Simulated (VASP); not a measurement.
CsCaF3:

```
CELL_PARAMETERS angstrom
4.52053 0.00000 0.00000
0.00000 4.52053 0.00000
0.00000 0.00000 4.52053
ATOMIC_POSITIONS crystal
Cs 0.00000 0.00000 0.00000
Ca 0.50000 0.50000 0.50000
F 0.50000 0.50000 0.00000
F 0.50000 0.00000 0.50000
F 0.00000 0.50000 0.50000
```

The cell comes from a database or a generator and needn't be the stable form of this composition.

Program: VASP 6.6.1. Alike in all runs: task band structure; potentials or basis VASP PAW PBE potentials, release 64 (Cs_sv, Ca_sv, F); no spin polarisation; cell as given; k mesh 4 × 4 × 4; cutoff (eV) 520; smearing gaussian 0.02 eV.

Problem. Order these runs on this cell by their band gap on the k mesh, lowest first.
A. level PBE0; exchange at q = 0 truncated
B. level HSE03
C. level HSE06; screening parameter 0.2 1/A

Solution. B (8.93 eV), C (9.22 eV), A (9.95 eV).

Caveats: spin-orbit coupling is left out, which moves the levels of the heavy elements.

Wall time of the runs with 5 atoms in the input: HSE06 band structure, 15 min; HSE03 band structure, 15 min; PBE0 band structure, 16 min. They ran on 4 MPI ranks of Intel Xeon 6975P-C (Granite Rapids). This isn't a like-for-like benchmark. The hosts were shared with other jobs, which can slow a run.
